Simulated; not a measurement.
TaP:

```xyz
4
Lattice="-1.6625 1.6625 5.7007 1.6625 -1.6625 5.7007 1.6625 1.6625 -5.7007" Properties=species:S:1:pos:R:3 pbc="T T T"
Ta    0.0000    0.0000    8.5463
Ta    1.6625    0.0000    5.6960
P     0.0000    0.0000    1.8974
P     0.0000    1.6625    4.7477
```

The cell is a database's computed one.

* Program: an electronic-structure code
* Task: relaxation of cell and atoms
* Functional: BLYP
* Potentials or basis: built-in PAW
* Cutoff: 420 eV (not typed: the program's choice for these potentials)
* k mesh: 11 × 11 × 11
* Occupations: fermi-dirac, width 0.05 eV
* Spin: no spin polarisation

At the start: volume 15.76 Å³/atom.

Q: Where does the relaxation end?

A: It ends after 6 steps and the volume is 16.59 Å³/atom (+5.3 %); space group I4_1md (No. 109, to 0.05 Å).

The path:
```tsv
step	energy change (eV)	largest force (eV/Å)	volume (Å³)
1	0.0000	0.0045	63.02
2	-0.0626	0.0702	68.57
3	-0.1022	0.0261	66.57
4	-0.1031	0.0031	66.36
5	-0.1032	0.0018	66.38
6	-0.1043	0.0018	66.38
```

Final structure:
```xyz
4
Lattice="-1.6881 1.6881 5.8232 1.6881 -1.6881 5.8232 1.6881 1.6881 -5.8232" Properties=species:S:1:pos:R:3 pbc="T T T"
Ta    0.0000    0.0000    8.7317
Ta    1.6881    0.0000    5.8201
P     0.0000    0.0000    1.9365
P     0.0000    1.6881    4.8481
```

Caveat: the plane-wave basis is chosen anew once the cell has moved, so the energies of steps on either side of that aren't comparable; the PAW data sets come from PBE, with cores solved anew for the run's functional, which leaves a small shift of forces and pressure.

The BLYP cell relaxation behind this (4 atoms in its input) took 20 s of wall time on 2 threads of Intel Xeon 6975P-C (Granite Rapids), with a peak memory of 0.54 GiB. Launch command: `dft run input.yaml --threads 2 --pin off --max-ram 5632MiB --backend cpu --events-out ev --progress --plain --runs-dir out`. The host was shared, and the program was a development build.
